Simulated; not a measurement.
# NaFeO2: one geometry, two states

Aim: solve NaFeO2 (a structure type of another compound, with these elements put in) from each of its saved states, at one geometry and mesh, and see which is lowest and how they differ.

All numbers below are computed with an electronic-structure code (DFT, PBEsol, with U_eff = 1.54 eV on Fe d and an intersite V, plane waves, PAW).

**What is known from experiment.**

The values are for single-phase polycrystalline powder made by solid-state reaction in air. Rietveld refinement of neutron powder data at 298 K gives a = 3.02511 ± 0.00004 Å and c = 16.09410 ± 0.00007 Å in the hexagonal setting [1]. The primitive rhombohedral cell has an angle of 31.1016 ± 0.0003° [1], which describes the same lattice and is no independent check. These are refinement uncertainties; wavelength calibration probably limits the absolute accuracy more. The cell belongs to the paramagnetic state.

The susceptibility at 1 T shows antiferromagnetic order below a Néel temperature of 11 K, where neutron diffraction finds an incommensurate phase appearing [1]. The susceptibility also has a broad tail above this temperature [1].

At 3.5 K the main phase is commensurate. Within each Fe layer, lines of parallel spins run along hexagonal b and alternate two up, two down; of the six interlayer neighbours of a spin, four are antiparallel and two parallel [1]. The moments lie along b [1]. The refinement needed a minority of the incommensurate phase to fit the data adequately [1].

The change between the two ordered phases is placed at 5 K, from an abrupt change of slope in the susceptibility at 1 T [1]. With both phases present at 3.5 K, this is not a sharp boundary.

Sources

[1] "Magnetic Structure and Properties of the S = 5/2 Triangular Antiferromagnet $\alpha$-NaFeO$_2$" (2007, arXiv:cond-mat/0703195)

The runs below aren't set against these values.

## (1) Geometry

It takes space group R-3m (No. 166, trigonal). Conventional cell: a = 3.063 Å, b = 3.063 Å, c = 15.355 Å, α = 90.00°, β = 90.00°, γ = 120.00°. Around Na (site symmetry -3m) lie 6 O at 2.34 Å. Around O (site symmetry 3m) lie 3 Fe at 2.05 Å and 3 Na at 2.34 Å. Around Fe (site symmetry -3m) lie 6 O at 2.05 Å.

In its conventional cell, by symmetry (the run takes the cell typed in the input):

```cif
data_structure
_symmetry_space_group_name_H-M 'R-3m:H'
_symmetry_Int_Tables_number 166
_cell_length_a 3.0627
_cell_length_b 3.0627
_cell_length_c 15.3551
_cell_angle_alpha 90.000
_cell_angle_beta 90.000
_cell_angle_gamma 120.000
_cell_volume 124.74
loop_
_atom_site_label
_atom_site_type_symbol
_atom_site_symmetry_multiplicity
_atom_site_Wyckoff_symbol
_atom_site_fract_x
_atom_site_fract_y
_atom_site_fract_z
_atom_site_occupancy
Na1 Na 3 a 0.00000 0.00000 0.00000 1
O1 O 6 c 0.00000 0.00000 0.23400 1
Fe1 Fe 3 b 0.33333 0.66667 0.16667 1
```

The states: A, Fe7 up, Fe8 down (collinear spin); B, O3 down, O4 down, O5 down, O6 down, Fe7 down, Fe8 down (collinear spin). Each run reads its own saved solution as saved_state.

## (2) State A: the run

input.yaml reads:

```yaml
crystal:
  lattice:
    - [3.062712, 0.0, 0.0]
    - [-3.062712, 5.304778, 0.0]
    - [0.0, -1.768256, 5.118361]
  atoms:
    - { symbol: Na, position: [0.0, 0.0, 0.0] }
    - { symbol: Na, position: [0.0, 0.5, 0.0] }
    - { symbol: O, position: [0.234, 0.234, 0.702] }
    - { symbol: O, position: [0.234, 0.734, 0.702] }
    - { symbol: O, position: [0.766, 0.266, 0.298] }
    - { symbol: O, position: [0.766, 0.766, 0.298] }
    - { symbol: Fe, position: [0.5, 0.0, 0.5], spin: 4.0 }
    - { symbol: Fe, position: [0.5, 0.5, 0.5], spin: -4.0 }
kpoints:
  mp_grid: { grid: [8, 4, 4], shift: [0, 0, 0] }
  band_path:
    path:
      - [0.0, 0.0, 0.0]
      - [0.0, 0.0, 0.5]
      - [0.62688245, -0.62688245, 0.5]
      - [0.68655841, -0.74623442, 0.18655863]
      - [0.49999982, 4.9e-07, 2.1e-07]
      - [0.0, 0.0, 0.0]
      - [0.68655841, -0.68655841, 0.0]
      - [0.65672043, -0.68655844, 0.34327932]
      - [0.49999982, -1.00000012, 0.49999979]
      - [0.0, 0.0, 0.0]
    npoints: 6
magnetization:
  spin_polarized: true
scf:
  occupations: { method: fermi_dirac, width: 0.0162 }
  lower_state_search: "off"
  max_iter: 200
hamiltonian:
  pseudopotentials: { kind: paw }
  xc: pbesol
  hubbard:
    projectors: all-electron-ortho-atomic
    sites:
      - { species: Fe, l: d, u_eff: 1.54 }
      - { species: O, l: p, u_eff: 0.0 }
    v: [{ species: [Fe, O], l: [d, p], v: 0.66, r_cut: 2.458 }]
basis:
  ecutwfc: 420
  fft_grid_basis: typed
output:
  forces: true
  stress: true
  eigenvalues: true
  bader: true
  populations: true
  elf: true
  write_potential: true
  volumetric_format: npy
  dos:
    e_range: [-12, 8]
    de: 0.05
    projected: { site_lists: { Fe: [Fe], Na: [Na], O: [O] } }
  write_density: true
checkpoint:
  read: saved_state
```

Started as:

```console
$ dft run input.yaml --threads 1 --pin off --max-ram 2560MiB --backend cpu --events-out ev --progress --plain --runs-dir out
```

The program printed, cut to the lines that bear on the results:

```text
Warning: checkpoint.read: basis.xc_grid differs: saved 1, current 2 (points along each axis for each point of the dense box; where the key is left out runs that use forces, runs that use the stress, dielectric runs by a finite field, finite-displacement phonons, runs of [...]
Warning: RAYON_NUM_THREADS=1 ignored (pool sized by the plan → 1); use --threads N
Na: projections on atomic orbitals take those of the free atom [He] 2s2 2p6 3s1, of charge +0.00 (hamiltonian.pseudopotentials.projection_atoms); the dataset's partial waves leave at most 1.8e-8 of an orbital's norm unspanned inside its sphere
O: projections on atomic orbitals take those of the free atom [He] 2s2 2p4, of charge +0.00 (hamiltonian.pseudopotentials.projection_atoms); the dataset's partial waves leave at most 1.9e-8 of an orbital's norm unspanned inside its sphere
Fe: projections on atomic orbitals take those of the free atom [Ne] 3s2 3p6 3d6 4s2, of charge +0.00 (hamiltonian.pseudopotentials.projection_atoms); the dataset's partial waves leave at most 1.1e-6 of an orbital's norm unspanned inside its sphere
[...]
Pseudopotentials: kind: paw
Pseudopotential: Na, paw, valence charge 9, recommended cutoff 420 eV (normal), Na.paw
Pseudopotential: O, paw, valence charge 6, recommended cutoff 420 eV (normal), O.paw
Pseudopotential: Fe, paw, valence charge 16, recommended cutoff 420 eV (normal), Fe.paw
Functional definition: PBEsol
[...]
Crystal: 8 atoms, lattice volume = 83.158 Å³
[...]
Free energy (F): -14093.248470 eV
[...]
E sigma→0 (E₀):  -14093.248470 eV
Fermi energy:    9.902867 eV
[...]
--- Forces (eV/Å), atoms counted from 1 ---
  atom   1  Na     0.00000000     0.00000000     0.00000000
  atom   2  Na     0.00000000     0.00000000     0.00000000
  atom   3  O      0.00000000    -0.02579008     0.05366637
  atom   4  O      0.00000000    -0.02578900     0.05366672
  atom   5  O      0.00000000     0.02578900    -0.05366672
  atom   6  O      0.00000000     0.02579008    -0.05366637
  atom   7  Fe     0.00000000     0.00000000     0.00000000
  atom   8  Fe     0.00000000     0.00000000     0.00000000
[...]
--- Stress (GPa, compression-positive) ---
       -3.491504       0.000000       0.000000
        0.000000      -0.619825      -0.204904
        0.000000      -0.204904       6.020511
  P = ⅓ Tr σ = 0.6364 GPa (6.364 kbar)
--- Band table (eV; the first three rows and the last of 92) ---
[...]
Occupation matrices written to <dir>
--- Löwdin populations: 8 sites ---
  site symbol       q [e]    m [muB]
     0     Na      8.2884    -0.0102
     1     Na      8.2884     0.0102
     2      O      6.9812     0.1440
     3      O      6.9812    -0.1440
     4      O      6.9812    -0.1440
     5      O      6.9812     0.1440
     6     Fe     14.5603     3.8682
     7     Fe     14.5603    -3.8682
  spilling = 0.005102 (of n_electrons = 74.000000)
--- Bader charges: 8 sites ---
  site symbol  charge [e]  shift [e]    m [muB]
     0     Na      0.8428     0.0007    -0.0128
     1     Na      0.8428     0.0007     0.0128
     2      O     -1.2517     0.0007     0.1269
     3      O     -1.2517     0.0007    -0.1269
     4      O     -1.2517     0.0007    -0.1269
     5      O     -1.2517     0.0007     0.1269
     6     Fe      1.6606     0.0006     3.9754
     7     Fe      1.6606     0.0006    -3.9754
  estimated error of the sums over rays = 4.7e-4 e
```

Wall time 1.8 min (1 thread of an Arm CPU, shared host); peak memory 0.78 GiB.

## (3) State A: levels and charges

States per cell by energy window, from dos.tsv and pdos.tsv (tetrahedra; eV from the Fermi level):

```csv
from,to,total,up,down,Fe d,O p
-8.0,-7.0,0.14,0.07,0.07,0.07,0.06
-7.0,-6.0,6.98,3.49,3.49,3.89,2.72
-6.0,-5.0,5.15,2.57,2.57,2.35,2.47
-5.0,-4.0,5.90,2.95,2.95,2.06,3.50
-4.0,-3.0,6.69,3.34,3.34,1.64,4.73
-3.0,-2.0,5.13,2.57,2.57,0.54,4.43
-2.0,-1.0,1.78,0.89,0.89,0.65,1.04
-1.0,0.0,2.21,1.11,1.11,0.69,1.46
0.0,1.0,3.50,1.75,1.75,2.96,0.46
1.0,2.0,2.50,1.25,1.25,2.13,0.33
2.0,3.0,4.00,2.00,2.00,2.63,1.13
3.0,4.0,0.07,0.03,0.03,0.00,0.01
```

On the mesh the valence top lies at -0.42 eV and the conduction bottom at 0.43 eV on this scale.

Gathered by element (positive charge: electrons given up): Löwdin charges also hold the electrons that the projection spills.

```csv
element,atoms,Bader charge (e),Bader volume (Å³),Löwdin charge (e),"Bader moment, size (μB)"
Na,2,+0.84,7.4,+0.71,0.01
O,4,-1.25,13.0,-0.98,0.13
Fe,2,+1.66,8.3,+1.44,3.98
```

Löwdin charges rest on a small set of atomic orbitals that misses 0.5 % of the electrons, so they need not add up to the cell's charge and can differ from Bader's even in sign.

Eigenvalues of the corrected shells' occupation matrices:

```csv
atom,shell,spin,eigenvalues
O3,p,up,0.85 0.90 0.90
O3,p,down,0.82 0.83 0.87
O4,p,up,0.82 0.83 0.87
O4,p,down,0.85 0.90 0.90
O5,p,up,0.82 0.83 0.87
O5,p,down,0.85 0.90 0.90
O6,p,up,0.85 0.90 0.90
O6,p,down,0.82 0.83 0.87
Fe7,d,up,0.98 0.99 1.00 1.00 1.00
Fe7,d,down,0.11 0.16 0.16 0.29 0.31
Fe8,d,up,0.11 0.16 0.16 0.29 0.31
Fe8,d,down,0.98 0.99 1.00 1.00 1.00
```

The main site moments: Fe7 up, Fe8 down.

## (4) Run from state B

input.yaml: that of step 2 with these lines changed.

```diff
@@ -12,19 +12,7 @@
     - { symbol: O, position: [0.766, 0.766, 0.298] }
-    - { symbol: Fe, position: [0.5, 0.0, 0.5], spin: 4.0 }
-    - { symbol: Fe, position: [0.5, 0.5, 0.5], spin: -4.0 }
+    - { symbol: Fe, position: [0.5, 0.0, 0.5], spin: -0.59 }
+    - { symbol: Fe, position: [0.5, 0.5, 0.5], spin: -0.59 }
+  symmetry: { detect: false, time_reversal: true }
 kpoints:
   mp_grid: { grid: [8, 4, 4], shift: [0, 0, 0] }
-  band_path:
-    path:
-      - [0.0, 0.0, 0.0]
-      - [0.0, 0.0, 0.5]
-      - [0.62688245, -0.62688245, 0.5]
-      - [0.68655841, -0.74623442, 0.18655863]
-      - [0.49999982, 4.9e-07, 2.1e-07]
-      - [0.0, 0.0, 0.0]
-      - [0.68655841, -0.68655841, 0.0]
-      - [0.65672043, -0.68655844, 0.34327932]
-      - [0.49999982, -1.00000012, 0.49999979]
-      - [0.0, 0.0, 0.0]
-    npoints: 6
 magnetization:
```

Started as:

```console
$ dft run input.yaml --threads 1 --pin off --max-ram 2560MiB --backend cpu --events-out ev --progress --plain --runs-dir out
```

The program printed, cut to the lines that bear on the results:

```text
Warning: checkpoint.read: basis.xc_grid differs: saved 1, current 2 (points along each axis for each point of the dense box; where the key is left out runs that use forces, runs that use the stress, dielectric runs by a finite field, finite-displacement phonons, runs of [...]
Warning: RAYON_NUM_THREADS=1 ignored (pool sized by the plan → 1); use --threads N
Na: projections on atomic orbitals take those of the free atom [He] 2s2 2p6 3s1, of charge +0.00 (hamiltonian.pseudopotentials.projection_atoms); the dataset's partial waves leave at most 1.8e-8 of an orbital's norm unspanned inside its sphere
O: projections on atomic orbitals take those of the free atom [He] 2s2 2p4, of charge +0.00 (hamiltonian.pseudopotentials.projection_atoms); the dataset's partial waves leave at most 1.9e-8 of an orbital's norm unspanned inside its sphere
[...]
--- Stress (GPa, compression-positive) ---
       -0.621758      -0.000002      -0.000011
       -0.000002      -0.621702      -0.000440
       -0.000012      -0.000438       9.024347
  P = ⅓ Tr σ = 2.5936 GPa (25.936 kbar)
--- Band table (eV; the first three rows and the last of 136) ---
[...]
Occupation matrices written to <dir>
--- Löwdin populations: 8 sites ---
  site symbol       q [e]    m [muB]
     0     Na      8.2908    -0.0128
     1     Na      8.2908    -0.0128
     2      O      6.9975    -0.4997
     3      O      6.9975    -0.4997
     4      O      6.9975    -0.4997
     5      O      6.9975    -0.4997
     6     Fe     14.5209    -3.9695
     7     Fe     14.5209    -3.9695
  spilling = 0.005224 (of n_electrons = 74.000000)
--- Bader charges: 8 sites ---
  site symbol  charge [e]  shift [e]    m [muB]
     0     Na      0.8423     0.0007    -0.0141
     1     Na      0.8423     0.0007    -0.0141
     2      O     -1.2650     0.0007    -0.4454
     3      O     -1.2650     0.0007    -0.4454
     4      O     -1.2650     0.0007    -0.4454
     5      O     -1.2649     0.0007    -0.4454
     6     Fe      1.6876     0.0006    -4.0950
     7     Fe      1.6876     0.0006    -4.0950
  estimated error of the sums over rays = 4.9e-4 e
```

It took 2.2 min on 1 thread of an Arm CPU, shared host; peak memory 0.74 GiB.

## (5) What state B looks like

Counts of states in windows (eV from the Fermi level; tetrahedra), total and projected:

```csv
from,to,total,up,down,Fe d,O p
-8.0,-7.0,0.83,0.00,0.83,0.43,0.34
-7.0,-6.0,4.31,0.05,4.27,2.69,1.47
-6.0,-5.0,6.93,2.28,4.66,3.55,2.91
-5.0,-4.0,5.49,3.23,2.25,1.96,3.17
-4.0,-3.0,6.44,3.31,3.13,1.49,4.62
-3.0,-2.0,5.16,2.30,2.87,0.55,4.42
-2.0,-1.0,2.18,0.84,1.34,0.40,1.67
-1.0,0.0,2.66,0.00,2.66,0.70,1.89
0.0,1.0,2.40,2.40,0.00,2.16,0.18
1.0,2.0,3.60,3.60,0.00,3.12,0.42
2.0,3.0,3.74,3.74,0.00,2.38,1.13
3.0,4.0,0.32,0.26,0.05,0.15,0.11
```

On the mesh the valence top lies at -0.25 eV and the conduction bottom at 0.25 eV on this scale.

By element, from the tables in the log (a charge is positive for electrons lost): Löwdin charges also hold the electrons that the projection spills.

```csv
element,atoms,Bader charge (e),Bader volume (Å³),Löwdin charge (e),"Bader moment, size (μB)"
Na,2,+0.84,7.4,+0.71,0.01
O,4,-1.26,13.0,-1.00,0.45
Fe,2,+1.69,8.2,+1.48,4.10
```

Löwdin charges rest on a small set of atomic orbitals that misses 0.5 % of the electrons, so they need not add up to the cell's charge and can differ from Bader's even in sign.

Occupation eigenvalues of the Hubbard shells:

```csv
atom,shell,spin,eigenvalues
O3,p,up,0.79 0.79 0.80
O3,p,down,0.93 0.93 0.94
O4,p,up,0.79 0.79 0.80
O4,p,down,0.93 0.93 0.94
O5,p,up,0.79 0.79 0.80
O5,p,down,0.93 0.93 0.94
O6,p,up,0.79 0.79 0.80
O6,p,down,0.93 0.93 0.94
Fe7,d,up,0.12 0.12 0.12 0.31 0.31
Fe7,d,down,0.99 0.99 1.00 1.00 1.00
Fe8,d,up,0.12 0.12 0.12 0.31 0.31
Fe8,d,down,0.99 0.99 1.00 1.00 1.00
```

The main site moments: O3 down, O4 down, O5 down, O6 down, Fe7 down, Fe8 down.

## (6) The states side by side

```csv
state,free energy (meV/atom),largest site moment (μB),size of the net moment (μB/cell),gap (eV),pressure (GPa),largest force (eV/Å),SCF cycles
A,0.0,3.74,0.00,0.85,0.6,0.06,8
B,27.8,3.83,10.00,0.50,2.6,0.39,11
```

**Reading.** State A lies lowest, 27.8 meV per atom under state B. Gaps that take in a band path and gaps read on the mesh alone aren't sampled alike. At the same volume their pressures differ by 2.0 GPa. Every run converged, so convergence alone does not show that a state is the lowest.

Caveats: gaps of Fe, Co and Ni magnets can come out low on these datasets.
